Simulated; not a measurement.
**Lattice vibrations of LiB at Γ at 15 GPa**

Level of theory: DFT PBEsol, scalar-relativistic, plane waves, PAW. Settings: 420 eV plane-wave cutoff, Γ-centred 12×12×14 mesh, Fermi-Dirac smearing of 0.15 eV. No spin polarisation. Phonons by linear response, acoustic sum rule imposed.

The cell, relaxed at 15 GPa:
```xyz
4
Lattice="3.6872 0.0000 0.0000 -1.8436 3.1932 0.0000 0.0000 0.0000 3.0229" Properties=species:S:1:pos:R:3 pbc="T T T"
Li    0.0000    2.1288    0.7557
Li    1.8436    1.0644    2.2672
B     0.0000    0.0000    0.7557
B     0.0000    0.0000    2.2672
```

In a metal, frequencies and elastic constants depend on the k mesh and the smearing, soft modes and shear constants most. Other phases may be more stable at this pressure.

(1) Is this structure stable against zone-centre distortions?

(2) List the optical modes at Γ (i marks imaginary ones).

Results:

(1) No: 1 of the 9 optical modes are imaginary.

(2)
| frequency (meV) | degeneracy |
| --- | --- |
| 16.1i | 1 |
| 38.5 | 1 |
| 45.9 | 2 |
| 68.7 | 2 |
| 81.9 | 2 |
| 193.7 | 1 |

Cost: 1 run of about 0.54 core-minutes, on Intel Xeon Platinum 8488C (Sapphire Rapids) (shared hosts).